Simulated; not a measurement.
Cu interstitial in Te$_{2}$W

All numbers below come from an electronic-structure code, DFT PBE+D3(BJ), scalar-relativistic, plane waves, PAW. (420 eV cutoff, 2×2×2 k-mesh, Gaussian smearing of 0.01 eV, collinear spin)

Host crystal, relaxed:

```cif
data_structure
_symmetry_space_group_name_H-M 'P 1'
_symmetry_Int_Tables_number 1
_cell_length_a 3.5093
_cell_length_b 3.5093
_cell_length_c 17.3504
_cell_angle_alpha 90.000
_cell_angle_beta 90.000
_cell_angle_gamma 120.000
_cell_volume 185.05
loop_
_atom_site_label
_atom_site_type_symbol
_atom_site_fract_x
_atom_site_fract_y
_atom_site_fract_z
_atom_site_occupancy
Te1 Te 0.33333 0.66667 0.89485 1
Te2 Te 0.33333 0.66667 0.10515 1
W1 W 0.00000 0.00000 0.00000 1
```

Supercell of 36 atoms, rows in host cell vectors: 2 -2 0; 2 4 0; 0 0 1. Atoms relax at the host's cell from a start displaced at random by 0.06 Å near the defect, so other minima may exist. The cell is small, so energies carry finite-size errors of tenths of an eV. The host's Kohn–Sham gap is 1.20 eV.

Spin-orbit coupling is left out, which matters for the bands and energies of heavy elements.

Defect: Cu interstitial at (0.000, 0.000, 0.500) of the host cell, charge 0.

Give the relaxed supercell.

```xyz
37
Lattice="10.5280 -6.0783 0.0000 0.0000 12.1567 0.0000 0.0000 0.0000 17.3504" Properties=species:S:1:pos:R:3 pbc="T T T"
Te    0.0009    2.0176   15.5241
Te    5.2650   -1.0219   15.5237
Te    3.5096    2.0178   15.5206
Te    1.7555    5.0562   15.5210
Te    0.0017    8.0950   15.5241
Te    8.7749   -1.0222   15.5212
Te    7.0188    2.0173   15.5205
Te    5.2647    5.0573   15.5243
Te    3.5103    8.0970   15.5211
Te    1.7566   -1.0211   15.5206
Te    8.7747    5.0570   15.5210
Te    7.0192   -4.0599   15.5209
Te    0.0009    2.0171    1.8185
Te    5.2652   -1.0207    1.8185
Te    3.5102    2.0174    1.8215
Te    1.7560    5.0566    1.8215
Te    0.0010    8.0958    1.8179
Te    8.7741   -1.0220    1.8214
Te    7.0195    2.0172    1.8202
Te    5.2644    5.0575    1.8177
Te    3.5098    8.0964    1.8216
Te    1.7567   -1.0210    1.8214
Te    8.7747    5.0566    1.8207
Te    7.0190   -4.0602    1.8218
W     0.0017   -0.0107   -0.0042
W     5.2647   -3.0495   -0.0037
W     3.5089   -0.0067   -0.0042
W     1.7576    3.0317   -0.0038
W     0.0012    6.0669   -0.0039
W     8.7722   -3.0472   -0.0037
W     7.0218   -0.0078   -0.0046
W     5.2645    3.0286   -0.0043
W     3.5076    6.0718   -0.0043
W     1.7576    9.1108   -0.0039
W     8.7722    3.0315   -0.0047
W     7.0217    6.0716   -0.0041
Cu   -0.0399   -0.0244    8.6450
```
Around the defect: 1 Te at 7.11 Å, 1 Te at 7.12 Å, 1 Te at 7.13 Å, 1 Te at 7.16 Å, 2 Te at 7.18 Å, 1 Te at 7.92 Å. The run ended with a moment of 1.00 μB, which may not be the ground spin state.

This form isn't the usual stable structure of the compound.

Wall times, where recorded: PBE+D3(BJ) single point (36 atoms), 51 s on 4 threads of Arm Neoverse V2; PBE+D3(BJ) relaxation (37 atoms), 43 min on 4 threads of Arm Neoverse V1. Launch command: `dft run input.yaml --threads 4 --pin off --max-ram 10240MiB --backend cpu --events-out ev --progress --plain --runs-dir out`. The times give a sense of scale, and aren't a controlled comparison. The machines were shared with other jobs. The program was a development build.
